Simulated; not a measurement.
**CaGaSiH: a sublattice moved along a line**

Theory: DFT r2SCAN, scalar-relativistic, plane waves, PAW. Settings: plane waves to 500 eV, k-mesh 12×12×8 (Γ-centred), Gaussian smearing 0.05 eV. No spin polarisation. Energies are free energies at this smearing, counted from the undisturbed cell; pressure is positive in compression.

The undisturbed cell (as given, not relaxed at this level; it stands at -1.1 GPa, and it needn't be the usual structure):

```yaml
crystal:
  lattice:
    - [4.09110, 0.00000, 0.00000]
    - [-2.04555, 3.54300, 0.00000]
    - [0.00000, 0.00000, 4.76280]
  atoms:
    - { symbol: Ca, position: [0.33333, 0.66667, 0.00000] }
    - { symbol: Ga, position: [0.00000, 0.00000, 0.55680] }
    - { symbol: Si, position: [0.66667, 0.33333, 0.43370] }
    - { symbol: H, position: [0.00000, 0.00000, 0.92500] }
```

Every Si atom is moved by x along the Cartesian unit vector (0.000, 0.000, 1.000); the cell and all other atoms stay fixed.

```tsv
x (Å)	ΔE (meV/cell)
-0.5000	711.4
-0.3750	401.2
-0.2500	181.7
-0.1250	50.5
0.0000	0.0
0.1250	17.8
0.2500	89.1
0.3750	198.7
0.4375	263.8
0.5000	334.3
```

Problem. Predict the pressure (GPa) at each point.

Solution.
```tsv
x (Å)	pressure (GPa)
-0.5000	-0.9
-0.3750	-1.2
-0.2500	-1.4
-0.1250	-1.3
0.0000	-1.1
0.1250	-0.8
0.2500	-0.4
0.3750	0.1
0.4375	0.4
0.5000	0.7
```

Cost: 10 of the runs behind this (r2SCAN single point; inputs of 4 atoms) took 42 to 57 s of wall time each (median 46 s), on one thread of Arm Neoverse V1. Launch command: `dft run input.yaml --threads 1 --pin off --max-ram 2560MiB --backend cpu --events-out ev --progress --plain --runs-dir out`. The hosts were shared, so the times are rough. The program was a development build.
